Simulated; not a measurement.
ZnBr2, space group C2/m, a G0W0 quasiparticle calculation

Run with an electronic-structure code, Python API.

`gw_znbr2.py`
```python
# -*- coding: utf-8 -*-
import warnings

import dft as az

warnings.simplefilter("ignore", az.DeckWarning)

system = (
    az.Lattice.from_parameters(3.817125, 3.817125, 7.065622, alpha=98.3596, beta=98.3596, gamma=68.21822)
    .atom("Zn", (0.0, 0.0, 0.0))
    .atom("Br", (0.26661, 0.26661, 0.7916))
    .atom("Br", (0.73339, 0.73339, 0.2084))
)

base = (
    system.calculation()
    .functional("LDA")
    .pseudopotentials("paw")
    .basis(550)
    .kpoints(spacing=0.62)
    .occupations("fixed")
    .gw(empty_bands=80, screening_cutoff=100, quasiparticle_bands=("v2", "c2"))
)
events = []
result = base.session().plan().execute(on_event=events.append, runs_dir="gw_run")
gw = next(e["data"] for e in events if e["event"] == "gw_qp")
top = gw["frontier_bands"]["highest_filled_band"]
print(" k band    E_KS   Sigma_x  Sigma_c     Vxc      Z    E_QP (eV)")
for qp in gw["qp"]:
    print(f"{qp['ik']:2d} {qp['band']:4d} {qp['eps_ks_ev']:7.3f} {qp['sigma_x_ev']:9.3f} {qp['sigma_c_at_ks_ev']:8.3f} {qp['vxc_ev']:8.3f} {qp['z']:6.3f} {qp['e_qp_ev']:8.3f}")
for key, label in (("eps_ks_ev", "Kohn-Sham"), ("e_qp_ev", "G0W0")):
    filled = max(qp[key] for qp in gw["qp"] if qp["band"] <= top)
    empty = min(qp[key] for qp in gw["qp"] if qp["band"] > top)
    print(f"{label} gap on the mesh: {empty - filled:.3f} eV")
print("static dielectric eigenvalues (RPA, this mesh):", [round(e, 3) for e in gw["screening"][0]["eps_tensor_eigenvalues"]])
```

```console
$ python gw_znbr2.py
 k band    E_KS   Sigma_x  Sigma_c     Vxc      Z    E_QP (eV)
 0   12   1.086   -22.466    2.795  -18.765  0.786    0.377
 0   13   1.132   -19.999    2.638  -16.520  0.787    0.474
 0   14   4.058    -8.944   -2.976  -13.483  0.818    5.326
 0   15   6.091    -5.654   -3.468  -10.489  0.822    7.207
 1   12   0.919   -19.858    2.617  -16.402  0.785    0.264
 1   13   1.121   -22.604    2.811  -18.887  0.786    0.414
 1   14   4.755   -10.591   -3.033  -15.453  0.808    6.218
 1   15   6.097    -5.883   -3.448  -10.704  0.821    7.216
 2   12   0.855   -20.308    2.708  -16.664  0.786    0.123
 2   13   1.140   -22.095    2.753  -18.457  0.786    0.448
 2   14   5.109   -10.230   -3.130  -15.289  0.805    6.645
 2   15   7.239    -6.025   -3.558  -11.044  0.817    8.427
 3   12   0.841   -20.309    2.728  -16.628  0.786    0.097
 3   13   1.168   -22.213    2.745  -18.593  0.786    0.484
 3   14   4.932    -9.600   -3.103  -14.537  0.809    6.398
 3   15   7.038    -5.951   -3.464  -10.793  0.823    8.161
 4   12   0.730   -21.192    2.790  -17.456  0.784   -0.007
 4   13   0.929   -21.306    2.753  -17.615  0.787    0.196
 4   14   4.823    -9.410   -3.072  -14.282  0.808    6.262
 4   15   6.697    -5.665   -3.368  -10.299  0.823    7.733
 5   12   0.671   -21.093    2.797  -17.333  0.784   -0.079
 5   13   0.704   -20.579    2.752  -16.835  0.787   -0.072
 5   14   4.931    -9.702   -3.103  -14.665  0.807    6.414
 5   15   7.278    -6.415   -3.509  -11.385  0.819    8.449
 6   12   0.656   -20.402    2.773  -16.644  0.785   -0.113
 6   13   0.690   -21.296    2.778  -17.516  0.787   -0.092
 6   14   5.303   -10.145   -3.107  -15.198  0.804    6.849
 6   15   8.546    -6.707   -3.551  -11.779  0.827    9.772
 7   12   0.736   -20.510    2.754  -16.797  0.785   -0.012
 7   13   0.840   -21.664    2.781  -17.926  0.786    0.092
 7   14   5.337   -10.389   -3.110  -15.481  0.803    6.909
 7   15   8.370    -5.891   -3.560  -10.880  0.817    9.532
Kohn-Sham gap on the mesh: 2.891 eV
G0W0 gap on the mesh: 4.842 eV
static dielectric eigenvalues (RPA, this mesh): [2.733, 4.541, 5.038]
```

Caveats:
- Total energies depend on the potentials; only differences at equal settings carry meaning. A total without «per atom» is that of the cell as typed.
- The k-point mesh is coarse, and energy and stress weren't tested for convergence.
- The structure comes from a database of computed cells and needn't be a stable or known phase.
- Mesh, empty bands and screening cutoff are small, so the quasiparticle gap isn't converged, and it is read on the mesh points alone. Spin-orbit coupling is left out, which matters for heavy elements.
- Run time: 23 s on 1 thread of Arm Neoverse V2, on a shared host, peak memory 0.43 GiB.

(A comment or docstring line of the script was reworded after the run, the code is as it ran; lines on the test bed's own set-up are left out of the output.)
